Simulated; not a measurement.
Runs of the program on MnPd. It takes space group Pm-3m (No. 221, cubic). The conventional cell has a = 3.110 Å, b = 3.110 Å, c = 3.110 Å, α = 90.00°, β = 90.00°, γ = 90.00°. Pd (site symmetry m-3m) is surrounded by 8 Mn at 2.69 Å. Mn (site symmetry m-3m) has 8 Pd at 2.69 Å as nearest neighbours. The cell comes from a database or a generator and needn't be the stable form of this composition.

```tsv
task	level	cell	smearing	gap on the mesh (eV)	pressure (GPa)	moment (μB)	relaxed volume (Å³/atom)
relaxation of cell and atoms	revPBE	relaxed	fermi-dirac 0.05 eV	none	0.0	(a)	15.60
single point	PBE	as given	gaussian 0.028 eV	none	0.8	4.30	-
single point	PBE	as given	gaussian 0.021 eV	none	0.7	4.30	-
single point	PBE	as given	gaussian 0.022 eV	none	0.7	4.30	-
relaxation of cell and atoms	PBE+D3(BJ)	relaxed	fermi-dirac 0.05 eV	none	0.0	4.32	14.63
single point	PBE	as given	gaussian 0.019 eV	none	0.7	4.30	-
single point	PBE	as given	gaussian 0.024 eV	none	0.7	4.30	-
single point	PBE	as given	gaussian 0.013 eV	none	0.7	4.30	-
relaxation of cell and atoms	PBEsol	relaxed	fermi-dirac 0.05 eV	none	0.0	4.31	14.40
relaxation of cell and atoms	RPBE+D4	relaxed	fermi-dirac 0.05 eV	none	0.0	4.38	(b)
single point	PBE	as given	gaussian 0.014 eV	none	0.7	4.30	-
relaxation of cell and atoms	BLYP+D4	relaxed	fermi-dirac 0.05 eV	none	0.0	4.30	15.10
```

Alike in all rows: potentials or basis built-in PAW; spin collinear, ferromagnetic start; k mesh 9 × 9 × 9; cutoff (eV) 420.

Task: Fill in the values left out.

Result: (a) 4.46; (b) 14.90.

Caveats: the plane-wave basis is chosen anew once the cell has moved, so the energies of steps on either side of that aren't comparable (some runs); the PAW data sets come from PBE, with cores solved anew for the run's functional, which leaves a small shift of forces and pressure (some runs); pairwise dispersion overbinds metals, which lowers pressure and volume (some runs).

A k mesh can miss the band edges, and the runs leave out spin-orbit coupling on Pd.

A gap of «none» marks a metal or a gap under the smearing width.

Wall times with 2 atoms in the input: PBE single point (7 runs), 2.9 to 3.7 s each; BLYP+D4 cell relaxation, 8.3 s; revPBE cell relaxation, 9.9 s; RPBE+D4 cell relaxation, 10 s; PBE+D3(BJ) cell relaxation, 11 s; PBEsol cell relaxation, 12 s. They ran on 2 threads of Arm Neoverse V1. Launch command: `dft run input.yaml --threads 2 --pin off --max-ram 5632MiB --backend cpu --events-out ev --progress --plain --runs-dir out`. Each time covers all that its run computed. The hosts were shared, and the program was a development build.
